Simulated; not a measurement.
**BN: a trial structure relaxed**

Where does BN go from the start given, structure listed in a database for this formula (P-6m2, No. 187)?

Program: an electronic-structure code. Level of theory: DFT PBE, scalar-relativistic, plane waves, PAW. These are calculated values, not measurements.

## Step 1: The structure to begin with

Symmetry: P-6m2, No. 187, hexagonal system. The conventional cell has a = 2.502 Å, b = 2.502 Å, c = 6.766 Å, α = 90.00°, β = 90.00°, γ = 120.00°. B (site symmetry -6m2) has 3 N at 1.44 Å as nearest neighbours. N (site symmetry -6m2) is surrounded by 3 B at 1.44 Å.

As a file:

```
B N
1.0
     2.50223    0.00000    0.00000
    -1.25111    2.16699    0.00000
     0.00000    0.00000    6.76565
B N
2 2
Direct
  0.00000 0.00000 0.00000
  0.33333 0.66667 0.50000
  0.33333 0.66667 0.00000
  0.66667 0.33333 0.50000
```

## Step 2: Quick check of gap, pressure and forces

input.yaml

```yaml
crystal:
  lattice:
    - [2.5022255373, 0.0, 0.0]
    - [-1.2511127686, 2.1669908813, 0.0]
    - [0.0, 0.0, 6.76565424]
  atoms:
    - { symbol: B, position: [0.0, 0.0, 0.0] }
    - { symbol: B, position: [0.33333333, 0.66666667, 0.5] }
    - { symbol: "N", position: [0.33333333, 0.66666667, 0.0] }
    - { symbol: "N", position: [0.66666667, 0.33333333, 0.5] }
basis:
  ecutwfc: 420
kpoints:
  mp_grid: { grid: [9, 9, 4] }
hamiltonian:
  xc: pbe
scf:
  occupations: { method: gaussian, width: 0.1 }
  lower_state_search: "off"
output:
  forces: true
  stress: true
  eigenvalues: true
```

On the command line:

```sh
> dft run input.yaml --threads 1 --pin off --max-ram 2560MiB --backend cpu --events-out ev --progress --plain --runs-dir out
```

Standard output, shortened:

```text
Warning: RAYON_NUM_THREADS=1 ignored (pool sized by the plan → 1); use --threads N
[...]
Pseudopotentials: kind: paw
Pseudopotential: B, paw, valence charge 3, recommended cutoff 420 eV (normal), B.paw
Pseudopotential: N, paw, valence charge 5, recommended cutoff 420 eV (normal), N.paw
Functional definition: PBE
[...]
Crystal: 4 atoms, lattice volume = 36.685 Å³
Basis set: ecut = 420 eV, 713 PW (Γ), exchange–correlation on 36×36×96 points (8 copies of the dense FFT grid, shifted against one another)
Bands: 12, of which v1, the nominal top of the filled ones, is band 8 counted from 1 (7 counted from 0)
Symmetry: 12 space group operations
Space group: P-6m2 (ITA 187), of the structure as read, at distance tolerance 3.3e-5 Å
[...]
SCF converged after 6 iterations
Free energy (F): -1084.817933 eV
[...]
E sigma→0 (E₀):  -1084.817933 eV
Fermi energy:    6.837234 eV
[...]
--- Forces (eV/Å), atoms counted from 1 ---
  atom   1  B      0.00000000    -0.00000000     0.00000000
  atom   2  B      0.00000000    -0.00000000     0.00000000
  atom   3  N     -0.00000000     0.00000000     0.00000000
  atom   4  N     -0.00000000     0.00000000     0.00000000
[...]
--- Stress (GPa, compression-positive) ---
        4.156833      -0.000000       0.000000
       -0.000000       4.156833       0.000000
        0.000000       0.000000       2.297898
  P = ⅓ Tr σ = 3.5372 GPa (35.372 kbar)
--- Band table (eV; the first three rows and the last of 36) ---
  k-point 0: bands = ["-13.2375", "-12.9708", "-1.5792", "0.3461", "3.2000", "3.2000", "3.2907", "3.2907", "9.6954", "14.6196", "16.1615", "16.1615"]
[...]
```

It took 0.95 s on 1 thread of AMD EPYC 9R45 (Zen 5), shared host; peak memory 0.36 GiB.

Read-out: pressure 3.5 GPa, largest force 0.00 eV/Å, gap on this mesh 4.46 eV. The gap decides the next run's mesh: 12×12×4 points and a smearing of 0.02 eV.

[end of part 1 of 3]
